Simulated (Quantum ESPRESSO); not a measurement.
# CuWO4 under changes of volume

One of the cells (11.017 Å³/atom); the others are scaled copies at fixed shape and fractional positions:

```
CELL_PARAMETERS angstrom
4.69640 0.00000 0.00000
0.20748 4.86918 0.00000
0.73154 0.13478 5.78104
ATOMIC_POSITIONS crystal
W 0.98340 0.26700 0.82550
W 0.01660 0.73300 0.17450
Cu 0.50380 0.23620 0.33790
Cu 0.49620 0.76380 0.66210
O 0.21550 0.05120 0.09640
O 0.78450 0.94880 0.90360
O 0.27070 0.09560 0.61410
O 0.72930 0.90440 0.38590
O 0.77570 0.43240 0.12310
O 0.22430 0.56760 0.87690
O 0.75190 0.41710 0.64440
O 0.24810 0.58290 0.35560
```

* Program: Quantum ESPRESSO 7.5
* Functional: PBEsol
* Potentials or basis: GBRV 1.5 PBEsol
* Cutoff: 762 eV
* Density cutoff: 6095 eV
* k mesh: 3 × 3 × 3
* Occupations: fermi-dirac, width 0.05 eV
* Spin: no spin polarisation

```tsv
volume (Å³/atom)	energy over the lowest point (meV/atom)	pressure (GPa)
10.356	42.39	19.4
10.576	19.97	12.8
10.796	6.13	6.9
11.017	0.00	1.6
11.237	0.76	-3.1
11.457	7.68	-7.4
11.678	?	?
```

Q: What does the run at 11.678 Å³/atom give?

A: Energy over the lowest point 20.12 meV/atom; pressure -11.1 GPa.

Worked out: A Birch-Murnaghan fit of order 3 (a polynomial in V^(-2/3)) to the other rows has its minimum at 11.10 Å³/atom with B0 = V·E''(V) = 242 GPa and B' = 4.6 at fixed shape and positions, which overstates the stiffness. It gives 20.17 meV/atom at 11.678 Å³/atom, against the run's 20.12, and -dE/dV = -10.9 GPa, against -11.1.

Energies are extrapolated to zero smearing.

Caveats: all runs use coarse meshes; the run has no spin polarisation.

Cost: 7 timed runs behind this (PBEsol single point; inputs of 12 atoms) took 1.8 to 2.7 min of wall time each (median 2.5 min), on 2 MPI ranks of Intel Xeon Platinum 8375C (Ice Lake). Launch command: `OMP_NUM_THREADS=1 mpirun -n 2 pw.x -nk 2 -in pw.in > pw.out`. The hosts were shared, so the times are rough.
